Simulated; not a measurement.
YCrO4:

```
Y Cr O
1.0
    -3.55600    3.55600    3.12550
     3.55600   -3.55600    3.12550
     3.55600    3.55600   -3.12550
Y Cr O
2 2 8
Direct
  0.75000 0.25000 0.50000
  0.00000 0.00000 0.00000
  0.25000 0.75000 0.50000
  0.50000 0.50000 0.00000
  0.66800 0.85000 0.18200
  0.60000 0.91800 0.68200
  0.66800 0.48600 0.81800
  0.23600 0.91800 0.31800
  0.08200 0.76400 0.68200
  0.15000 0.33200 0.81800
  0.08200 0.40000 0.31800
  0.51400 0.33200 0.18200
```

Base run:

```yaml
Program: an electronic-structure code
Functional: PBEsol
Potentials_or_basis: built-in PAW
Cutoff: "420 eV (not typed: the program's choice for these potentials)"
k_mesh: 6 × 6 × 6
Occupations: fermi-dirac, width 0.05 eV
Spin: collinear spin, ferromagnetic start
Starting_moments: "[0.0, 0.0, 3.0, 3.0, 0.0, 0.0, 0.0, 0.0, 0.0, 0.0, 0.0, 0.0] μB"
```

Its results: band gap on the k mesh none (metal or under the smearing width); pressure 1.1 GPa; net moment 1.99 μB per cell; site moments Y +0.01; Cr +0.69; O +0.01 μB; largest force 1.298 eV/Å.

Problem. The run is repeated on the same cell with these changes: functional from PBEsol to r2SCAN; cutoff from 420 eV (not typed: the program's choice for these potentials) to 500 eV (not typed: the program's choice for these potentials). What comes out?

Solution. Band gap on the k mesh none (metal or under the smearing width); pressure 2.9 GPa; net moment 2.00 μB per cell; site moments Y +0.01; Cr +0.77; O -0.01 μB; largest force 1.256 eV/Å.

Caveats: semilocal functionals often make such compounds metallic where correlation or magnetic order opens a gap, which also shifts bond lengths; only a ferromagnetic start was run, and an antiferromagnetic order may lie lower in energy; the PAW data sets come from PBE, with cores solved anew for the run's functional, which leaves a small shift of forces and pressure; forces of over 1 eV/Å show positions far from the minimum, so gaps and moduli don't describe the material at rest; the magnetic or orbital state may not be the lowest (some runs).

Wall-clock times with 12 atoms in the input: PBEsol band structure, 47 s; r2SCAN band structure, 71 s. They ran on 4 threads of Arm Neoverse V2. Launch command: `dft run input.yaml --threads 4 --pin off --max-ram 11264MiB --backend cpu --events-out ev --progress --plain --runs-dir out`. Each time covers all that its run computed. The hosts were shared with other jobs. The program was a development build.
